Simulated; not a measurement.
This Ga2AsP structure is the end of a relaxation. It was relaxed at this level from a Materials Project cell.

Level of theory: DFT PBE, scalar-relativistic, plane waves, PAW. Cutoff 420 eV, Γ-centred mesh, Gaussian smearing, no spin polarisation.

```
CELL_PARAMETERS angstrom
1.98816 1.14787 6.49807
-1.98816 1.14787 6.49807
0.00000 -2.29573 6.49807
ATOMIC_POSITIONS crystal
Ga 0.00254 0.00254 0.00254
Ga 0.49736 0.49736 0.49736
P 0.37495 0.37495 0.37495
As 0.87515 0.87515 0.87515
```

The zero of energy is the elements' standard structures at the same level; no fitted shifts are applied. The references include black phosphorus.

Q: Find its symmetry and describe it.

A: R3m (No. 160), with P and As ordered on zinc blende sites. Conventional cell: a = 3.976 Å, c = 19.494 Å. Around Ga on its first site lie 3 P at 2.42 Å and 1 As at 2.48 Å; Ga on its second site is surrounded by 1 P at 2.39 Å and 3 As at 2.45 Å; P has 4 Ga at 2.39–2.42 Å; As has 4 Ga at 2.45–2.48 Å.

Q: How far does it lie from the elements in energy?

A: −0.382 eV/atom. It lies below the elements, which doesn't yet make it stable against other compounds or structures.

Q: Is it a metal?

A: No, the gap on the 12×12×12 mesh is 0.73 eV.

The last run used a 12×12×12 mesh for its 4-atom cell and Gaussian smearing of 0.02 eV. Kohn–Sham gaps at this level usually fall short of measured ones. The reference forms of As and P are held partly by dispersion forces, which this level lacks. A structure relaxed within its symmetry needn't be a true minimum.

Wall time of the runs with 4 atoms in the input, where recorded: PBE single point, 7.2 s; PBE cell relaxation, 3.5 min. They ran on one thread of Intel Xeon Platinum 8259CL (Skylake/Cascade Lake). Launch command: `dft run input.yaml --threads 1 --pin off --max-ram 2560MiB --backend cpu --events-out ev --progress --plain --runs-dir out`. This isn't a like-for-like benchmark. The hosts were shared, so the times are rough. The program was a development build.
